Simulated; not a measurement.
# MnCuO2 (Crednerite) (C2/m): a series of runs

One crystal, MnCuO2 (Crednerite), is run at these levels: PBEsol; tasks: single point.

The COD entry that gives the cell may itself be a prediction, so a difference from it is no test against experiment.

All numbers are computed with an electronic-structure code; they aren't measurements. Logs are shortened: lines on timing, memory, paths and dates and some standing lists are left out, and cuts for length are marked.

**1. The crystal as given**

Symmetry: C2/m, No. 12, monoclinic system. The conventional cell has a = 5.530 Å, b = 2.884 Å, c = 5.898 Å, α = 90.00°, β = 104.60°, γ = 90.00°. Around Cu (site symmetry 2/m) lie 2 O at 2.04 Å. Mn (site symmetry 2/m) has 4 O at 1.79 Å as nearest neighbours. Around O (site symmetry m) lie 2 Mn at 1.79 Å and 1 Cu at 2.04 Å.

**2. Single point, PBEsol, collinear spin, ferromagnetic start, 10.70 Å³/atom (volume scaled by 0.94)**

Contents of input.yaml:

```yaml
crystal:
  lattice:
    - [2.7085555906, -1.4125631688, 0.0]
    - [2.7085555906, 1.4125631688, 0.0]
    - [-1.4563556391, 0.0, 5.5910354091]
  atoms:
    - { symbol: Cu, position: [0.5, 0.5, 0.5], spin: 0.6 }
    - { symbol: Mn, position: [0.0, 0.0, 0.0], spin: 4.0 }
    - { symbol: O, position: [0.584, 0.584, 0.857] }
    - { symbol: O, position: [0.416, 0.416, 0.143] }
kpoints:
  mp_grid: { grid: [10, 10, 5] }
scf:
  occupations: { method: fermi_dirac, width: 0.05 }
hamiltonian:
  xc: pbesol
  pseudopotentials: { kind: all_electron, lapw: { basis_error: 0.001 } }
magnetization:
  spin_polarized: true
output:
  forces: true
  stress: true
  eigenvalues: true
```

Potentials or basis: all-electron LAPW, scalar-relativistic.

On the command line:

```console
$ dft run input.yaml --threads 4 --pin off --max-ram 12288MiB --backend cpu --events-out ev --progress --plain --runs-dir out
```

Output:

```text
Warning: RAYON_NUM_THREADS=4 ignored (pool sized by the plan → 4); use --threads N
LAPW: plane waves up to 11.843 Å⁻¹, error target 1.0e-3 eV per atom; small_component_spin mean_spin; O in spheres of 0.792 Å, 8 of its electrons in bands, Dirac shells []; Mn in spheres of 0.961 Å, 23 of its electrons in bands, Dirac shells []; Cu in spheres of 0.986 Å, 19 of its electrons in bands, Dirac shells [] (how accurate: hamiltonian.pseudopotentials.lapw.basis_error, Limitations)
Engine: dft, x86_64-unknown-linux-gnu
Pseudopotentials: kind: all_electron
Pseudopotential: Cu, LAPW, valence charge 19, lapw/all_electron/scalar/gaussian/Cu, Koelling and Harmon's equation, gaussian nucleus
Pseudopotential: Mn, LAPW, valence charge 23, lapw/all_electron/scalar/gaussian/Mn, Koelling and Harmon's equation, gaussian nucleus
Pseudopotential: O, LAPW, valence charge 8, lapw/all_electron/scalar/gaussian/O, Koelling and Harmon's equation, gaussian nucleus
Functional definition: PBEsol
  exchange = pbesol_x
  correlation = pbesol_c
Crystal: 4 atoms, lattice volume = 42.783 Å³
Basis set: ecut = 534.3663268924762 eV, 1207 PW (Γ), exchange–correlation at level 2
Bands: 38, of which v1, the nominal top of the filled ones, is band 29 counted from 1 (28 counted from 0)
Symmetry: 4 space group operations
Space group: C2/m (ITA 12), of the structure as read, at distance tolerance 3.5e-5 Å
Magnetic group: BNS 12.58 (UNI 65), of the structure as read, at distance tolerance 3.5e-5 Å
k-points: 141 of 500
Non-local potential: Cu, projectors of the file, none
Non-local potential: Mn, projectors of the file, none
Non-local potential: O, projectors of the file, none
Initial density: superposition of atomic densities (chi_scale 0.1, normalization cell, long waves kept (reshape's long-wave potential 0.35 eV rms))
Starting moments: Σ|m| = 4.6 μB on 2 of 4 sites
Initial wavefunctions: plane waves of lowest kinetic energy (no species holds an atomic orbital)
Functional: x = pbesol(κ = 0.804, μ = 0.12345679012345678), c = pbesol(β = 0.046)
iter 1 solved again at ethr=7.87e-2 eV; its pass at ethr=1.00e-1 eV (dr2=4.57e1 eV) is discarded
SCF iter   1: F=—  HF=-80583.017339 eV  |F-HF|=—  |Δ(HF+E_count)|=         —  Δρ=1.20e-1 (↑1.09e-1 ↓1.20e-1)  dr2=4.57e1  dr2_m=6.21e-1  M=3.006 μB ∫|m|=3.099 μB  β_m=0.30  ethr=7.87e-2  ⟨swp⟩=2.0  Hψ=61277  notcnv=0
Mixer restart at iter 1: flushing history
preconditioner: auto → Kerker (q_TF=auto, 2.870 Å⁻¹)  [metal: Δε(μ)=0.003 eV  Ē_g=13.171 eV  σ=0.050 eV  W_gap=0.02  n_scr=18 (ndim 8)  ℏωp=31.1 eV  f_vac=0.014  D(μ)=5.58/eV (n_scr^D=84)]
spin=Collinear: Kerker preconditioning applied to the charge; magnetization (m = ρ↑ − ρ↓) channel mixes plain (no charge-response kernel on spin).
[... 14 lines left out ...]
SCF iter  14: F=—  HF=-80577.480033 eV  |F-HF|=—  |Δ(HF+E_count)|=   2.61e-8  Δρ=1.97e-5 (↑1.92e-5 ↓1.97e-5)  dr2=1.15e-6  dr2_m=1.96e-9  M=3.505 μB ∫|m|=3.523 μB  β_m=0.70  ethr=1.12e-9  ⟨swp⟩=3.0  Hψ=32575  notcnv=0
SCF iter  15: F=—  HF=-80577.480033 eV  |F-HF|=—  |Δ(HF+E_count)|=   2.56e-7  Δρ=6.86e-6 (↑6.86e-6 ↓6.65e-6)  dr2=1.50e-7  dr2_m=5.95e-10  M=3.505 μB ∫|m|=3.523 μB  β_m=0.81  ethr=1.12e-9  ⟨swp⟩=2.0  Hψ=30308  notcnv=0
SCF iter  16: F=-80577.480033 eV  HF=-80577.480033 eV  |F-HF|=2.97e-9  |Δ(HF+E_count)|=   1.31e-8  Δρ=2.08e-6 (↑2.08e-6 ↓1.90e-6)  dr2=1.11e-8  dr2_m=5.76e-11  M=3.504 μB ∫|m|=3.523 μB  ethr=2.59e-10  ⟨swp⟩=2.0  Hψ=30308  notcnv=0
SCF 1 converged in 16 iterations: F = -80577.480033 eV  dr2 = 1.11e-8
SCF converged after 16 iterations
Magnetization: 3.5045 μB (30.7522 up, 27.2478 down)
Absolute magnetization: 3.5232 μB (∫|ρ↑−ρ↓|)
Spin contamination: 0.0617 ħ² per cell (⟨S²⟩ above its minimum at these occupations)
Per-site moments (μB) at R_I (Å): [(0.030452856606798306, 0.9863787745836158), (2.913481481068864, 0.9614072727777072), (0.07796251133794518, 0.7920252440876115), (0.07796251133794518, 0.7920252440876115)]
Free energy (F): -80577.480033 eV
Harris-Foulkes:  -80577.480033 eV  (|F-HF|=2.97e-9)
Internal energy: -80577.463198 eV  (E = F + TS)
E sigma→0 (E₀):  -80577.471616 eV
Entropy (-TS):   -0.016834 eV (-4.209 meV/atom)
Fermi energy:    12.795466 eV
--- Per-component energies (eV) ---
  E_band       = -7790.459071
  E_kinetic    = 81754.690213
  E_xc         = -3650.942302
  E_electrostatic = -158681.211109  (all electrons and nuclei)
  E_smearing   = -0.016834  (= −TS)
  E_closure    = 0.000000  (closes the sum)
  E_atoms      = -80549.560026  (free atoms, spherical and without spin; not in F)
  Σ components = -80577.480033   (vs F -80577.480033, Δ=0.00e0)
  Basis errors (estimates in eV, not in F): energy 5.1e-4 per atom: plane waves 4.5e-4 (2.7e-4 summed), levels above the bands 2.3e-114, relativity 8.3e-8, radial functions 6.2e-5, core shells 9.4e-8; eigenvalues (radial functions only) 1.0e-5; not estimated: angular momenta, meshes, grids; target (lapw.basis_error) 1.0e-3; muffin-tin radii O 0.792 Å, Mn 0.961 Å, Cu 0.986 Å
--- Forces (eV/Å), atoms counted from 1 ---
  atom   1  Cu     0.00000000     0.00000000     0.00000000
  atom   2  Mn     0.00000000     0.00000000     0.00000000
  atom   3  O      3.49072671     0.00000000    -6.10827622
  atom   4  O     -3.49072671     0.00000000     6.10827622
  max |Σ_I F_I| component: 0.00e0 eV/Å
--- Stress (GPa, compression-positive) ---
       20.437260       0.000000     -20.189465
        0.000000      42.522784       0.000000
      -20.189465       0.000000      16.523278
  P = ⅓ Tr σ = 26.4944 GPa (264.944 kbar)
--- Band table (eV; the first three rows and the last of 282) ---
  k-point 0 ↑: bands = ["-725.1462", "-611.5966", "-611.5793", "-611.4555", "-492.7138", "-492.7138", "-99.5870", "-69.0805", "-57.2313", "-57.0941", "-57.0550", "-38.0988", "-38.0204", "-37.7574", "-9.4364", "-6.4699", "3.1016", "4.1495", "4.7666", "7.7711", "8.1343", "8.6315", "9.4157", "9.5650", "9.5842", "9.8682", "10.1286", "10.2027", "10.2854", "10.9543", "13.2991", "13.6633", "16.2126", "18.3032", "21.4153", "23.3251", "27.2538", "27.7626"]
  k-point 1 ↑: bands = ["-725.1462", "-611.5966", "-611.5793", "-611.4555", "-492.7138", "-492.7138", "-99.5870", "-69.0805", "-57.2313", "-57.0941", "-57.0550", "-38.0988", "-38.0204", "-37.7574", "-9.4193", "-6.5101", "3.2888", "4.1577", "4.8074", "7.1879", "8.3105", "8.5425", "9.1556", "9.5758", "9.6308", "9.8653", "10.1237", "10.3880", "10.4022", "11.2758", "13.3687", "13.6523", "16.1745", "18.0314", "20.9640", "24.1113", "27.2435", "27.5712"]
  k-point 2 ↑: bands = ["-725.1462", "-611.5966", "-611.5793", "-611.4555", "-492.7138", "-492.7138", "-99.5870", "-69.0805", "-57.2313", "-57.0941", "-57.0550", "-38.0988", "-38.0204", "-37.7574", "-9.3910", "-6.5754", "3.6406", "4.1712", "4.9419", "6.3786", "8.4146", "8.4165", "8.9131", "9.5895", "9.7049", "9.7992", "10.1154", "10.5412", "10.6576", "11.6038", "13.4140", "13.8692", "16.1118", "17.4221", "20.6756", "25.0606", "27.0762", "27.4978"]
  k-point 140 ↓: bands = ["-723.6399", "-610.5377", "-610.4695", "-610.1665", "-492.6411", "-492.6411", "-99.5632", "-65.6113", "-57.2002", "-57.0779", "-57.0416", "-34.9711", "-34.8086", "-34.0625", "-8.0961", "-6.7057", "3.9216", "4.9972", "5.4445", "7.3612", "7.7095", "7.9890", "9.1453", "10.2047", "10.4503", "10.5769", "11.3175", "13.3808", "13.5275", "14.0351", "14.2153", "15.3990", "16.8161", "17.5891", "22.2426", "22.8541", "25.2493", "26.1795"]
```

It took 48 s on 4 threads of Intel Xeon 6975P-C (Granite Rapids), shared host; peak memory 1.9 GiB.

Results:

* Free energy: -80577.4800 eV
* Pressure: 26.5 GPa
* Largest force: 7.035 eV/Å
* Band gap on the k mesh: none (metal or under the smearing width)
* Net moment: 3.50 μB per cell
* Absolute moment: 3.52 μB per cell
* Site moments: Cu +0.03; Mn +2.91; O +0.08 μB

Caveat: the cell's inner coordinates are idealised or old, which leaves forces on the atoms; semilocal functionals often make such compounds metallic where correlation or magnetic order opens a gap, which also shifts bond lengths; only a ferromagnetic start was run, and an antiferromagnetic order may lie lower in energy.

**3. Single point, PBEsol, collinear spin, ferromagnetic start, 10.92 Å³/atom (volume scaled by 0.96)**

input.yaml: that of step 2 with these lines changed.

```diff
@@ -2,5 +2,5 @@
   lattice:
-    - [2.7085555906, -1.4125631688, 0.0]
-    - [2.7085555906, 1.4125631688, 0.0]
-    - [-1.4563556391, 0.0, 5.5910354091]
+    - [2.7276305542, -1.4225111245, 0.0]
+    - [2.7276305542, 1.4225111245, 0.0]
+    - [-1.4666120027, 0.0, 5.6304101952]
   atoms:
```

Potentials or basis: all-electron LAPW, scalar-relativistic.

On the command line:

```console
$ dft run input.yaml --threads 4 --pin off --max-ram 12288MiB --backend cpu --events-out ev --progress --plain --runs-dir out
```

Run time: 47 s. Hardware: 4 threads of Intel Xeon 6975P-C (Granite Rapids), shared host; peak memory 1.9 GiB.

Results (log left out):

```
Free energy            : -80577.6179 eV
Pressure               : 22.1 GPa
Largest force          : 6.674 eV/Å
Band gap on the k mesh : none (metal or under the smearing width)
Net moment             : 3.63 μB per cell
Absolute moment        : 3.65 μB per cell
Site moments           : Cu +0.03; Mn +3.01; O +0.08 μB
```

Caveat: the cell's inner coordinates are idealised or old, which leaves forces on the atoms; semilocal functionals often make such compounds metallic where correlation or magnetic order opens a gap, which also shifts bond lengths; only a ferromagnetic start was run, and an antiferromagnetic order may lie lower in energy.

**4. Single point, PBEsol, collinear spin, ferromagnetic start, 11.15 Å³/atom (volume scaled by 0.98)**

input.yaml: that of step 3 with these lines changed.

```diff
@@ -2,5 +2,5 @@
   lattice:
-    - [2.7276305542, -1.4225111245, 0.0]
-    - [2.7276305542, 1.4225111245, 0.0]
-    - [-1.4666120027, 0.0, 5.6304101952]
+    - [2.7464423939, -1.432321856, 0.0]
+    - [2.7464423939, 1.432321856, 0.0]
+    - [-1.4767268878, 0.0, 5.6692418374]
   atoms:
```

On the command line:

```console
$ dft run input.yaml --threads 4 --pin off --max-ram 12288MiB --backend cpu --events-out ev --progress --plain --runs-dir out
```

It took 46 s on 4 threads of Intel Xeon 6975P-C (Granite Rapids), shared host; peak memory 1.9 GiB.

Results (log left out):

```
Free energy            : -80577.7317 eV
Pressure               : 18.0 GPa
Largest force          : 6.324 eV/Å
Band gap on the k mesh : none (metal or under the smearing width)
Net moment             : 3.72 μB per cell
Absolute moment        : 3.74 μB per cell
Site moments           : Cu +0.03; Mn +3.09; O +0.08 μB
```

Caveat: the cell's inner coordinates are idealised or old, which leaves forces on the atoms; semilocal functionals often make such compounds metallic where correlation or magnetic order opens a gap, which also shifts bond lengths; only a ferromagnetic start was run, and an antiferromagnetic order may lie lower in energy.

**5. Single point, PBEsol, collinear spin, ferromagnetic start, 11.38 Å³/atom**

input.yaml: that of step 4 with these lines changed.

```diff
@@ -2,5 +2,5 @@
   lattice:
-    - [2.7464423939, -1.432321856, 0.0]
-    - [2.7464423939, 1.432321856, 0.0]
-    - [-1.4767268878, 0.0, 5.6692418374]
+    - [2.765, -1.442, 0.0]
+    - [2.765, 1.442, 0.0]
+    - [-1.4867050749, 0.0, 5.7075486875]
   atoms:
```

On the command line:

```console
$ dft run input.yaml --threads 4 --pin off --max-ram 12288MiB --backend cpu --events-out ev --progress --plain --runs-dir out
```

Run time: 46 s. Hardware: 4 threads of Intel Xeon 6975P-C (Granite Rapids), shared host; peak memory 1.9 GiB.

The run converged. Its results:

| Property | Result |
| --- | --- |
| Free energy | -80577.8225 eV |
| Pressure | 14.0 GPa |
| Largest force | 5.977 eV/Å |
| Band gap on the k mesh | none (metal or under the smearing width) |
| Net moment | 3.78 μB per cell |
| Absolute moment | 3.80 μB per cell |
| Site moments | Cu +0.03; Mn +3.15; O +0.08 μB |

Caveat: the cell's inner coordinates are idealised or old, which leaves forces on the atoms; semilocal functionals often make such compounds metallic where correlation or magnetic order opens a gap, which also shifts bond lengths; only a ferromagnetic start was run, and an antiferromagnetic order may lie lower in energy.

**6. Single point, PBEsol, collinear spin, ferromagnetic start, 11.61 Å³/atom (volume scaled by 1.02)**

input.yaml: that of step 5 with these lines changed.

```diff
@@ -2,5 +2,5 @@
   lattice:
-    - [2.765, -1.442, 0.0]
-    - [2.765, 1.442, 0.0]
-    - [-1.4867050749, 0.0, 5.7075486875]
+    - [2.7833117919, -1.4515499472, 0.0]
+    - [2.7833117919, 1.4515499472, 0.0]
+    - [-1.4965510908, 0.0, 5.7453481248]
   atoms:
```

Potentials or basis: all-electron LAPW, scalar-relativistic.

On the command line:

```console
$ dft run input.yaml --threads 4 --pin off --max-ram 12288MiB --backend cpu --events-out ev --progress --plain --runs-dir out
```

It took 45 s on 4 threads of Intel Xeon 6975P-C (Granite Rapids), shared host; peak memory 1.9 GiB.

It converged, with:

* Free energy: -80577.8916 eV
* Pressure: 10.3 GPa
* Largest force: 5.637 eV/Å
* Band gap on the k mesh: none (metal or under the smearing width)
* Net moment: 3.81 μB per cell
* Absolute moment: 3.84 μB per cell
* Site moments: Cu +0.03; Mn +3.19; O +0.08 μB

Caveat: the cell's inner coordinates are idealised or old, which leaves forces on the atoms; semilocal functionals often make such compounds metallic where correlation or magnetic order opens a gap, which also shifts bond lengths; only a ferromagnetic start was run, and an antiferromagnetic order may lie lower in energy.

**7. Single point, PBEsol, collinear spin, ferromagnetic start, 11.83 Å³/atom (volume scaled by 1.04)**

input.yaml: that of step 6 with these lines changed.

```diff
@@ -2,5 +2,5 @@
   lattice:
-    - [2.7833117919, -1.4515499472, 0.0]
-    - [2.7833117919, 1.4515499472, 0.0]
-    - [-1.4965510908, 0.0, 5.7453481248]
+    - [2.8013857516, -1.4609758603, 0.0]
+    - [2.8013857516, 1.4609758603, 0.0]
+    - [-1.5062692273, 0.0, 5.7826566255]
   atoms:
```

On the command line:

```console
$ dft run input.yaml --threads 4 --pin off --max-ram 12288MiB --backend cpu --events-out ev --progress --plain --runs-dir out
```

Wall time 51 s (4 threads of Intel Xeon 6975P-C (Granite Rapids), shared host); peak memory 1.9 GiB.

The run converged. Its results:

```yaml
Free_energy: -80577.9405 eV
Pressure: 6.9 GPa
Largest_force: 5.310 eV/Å
Band_gap_on_the_k_mesh: none (metal or under the smearing width)
Net_moment: 3.84 μB per cell
Absolute_moment: 3.88 μB per cell
Site_moments: Cu +0.03; Mn +3.23; O +0.08 μB
```

Caveat: the cell's inner coordinates are idealised or old, which leaves forces on the atoms; semilocal functionals often make such compounds metallic where correlation or magnetic order opens a gap, which also shifts bond lengths; only a ferromagnetic start was run, and an antiferromagnetic order may lie lower in energy.

**8. Single point, PBEsol, collinear spin, ferromagnetic start, 12.06 Å³/atom (volume scaled by 1.06)**

input.yaml: that of step 7 with these lines changed.

```diff
@@ -2,5 +2,5 @@
   lattice:
-    - [2.8013857516, -1.4609758603, 0.0]
-    - [2.8013857516, 1.4609758603, 0.0]
-    - [-1.5062692273, 0.0, 5.7826566255]
+    - [2.819229454, -1.4702816899, 0.0]
+    - [2.819229454, 1.4702816899, 0.0]
+    - [-1.5158635575, 0.0, 5.8194898264]
   atoms:
```

On the command line:

```console
$ dft run input.yaml --threads 4 --pin off --max-ram 12288MiB --backend cpu --events-out ev --progress --plain --runs-dir out
```

It took 52 s on 4 threads of Intel Xeon 6975P-C (Granite Rapids), shared host; peak memory 1.9 GiB.

Results (log left out):

| Property | Result |
| --- | --- |
| Free energy | -80577.9709 eV |
| Pressure | 3.8 GPa |
| Largest force | 4.996 eV/Å |
| Band gap on the k mesh | none (metal or under the smearing width) |
| Net moment | 3.86 μB per cell |
| Absolute moment | 3.90 μB per cell |
| Site moments | Cu +0.03; Mn +3.26; O +0.07 μB |

Caveat: the cell's inner coordinates are idealised or old, which leaves forces on the atoms; semilocal functionals often make such compounds metallic where correlation or magnetic order opens a gap, which also shifts bond lengths; only a ferromagnetic start was run, and an antiferromagnetic order may lie lower in energy.

**9. For comparison**

An earlier run on the cell as given: functional PBEsol; potentials or basis all-electron LAPW, scalar-relativistic; cutoff 512 eV (chosen from the basis error); basis error allowed 0.001 eV/atom; k mesh 10 × 10 × 5; occupations fermi-dirac, width 0.05 eV; collinear spin, ferromagnetic start; starting moments [0.6, 4.0, 0.0, 0.0] μB.

- Pressure: 14.0 GPa
- Largest force: 5.977 eV/Å
- Band gap on the k mesh: none (metal or under the smearing width)
- Net moment: 3.78 μB per cell
- Absolute moment: 3.80 μB per cell
- Site moments: Cu +0.03; Mn +3.15; O +0.08 μB
- Loewdin charges: Cu +0.49; Mn +1.34; O -0.81 e
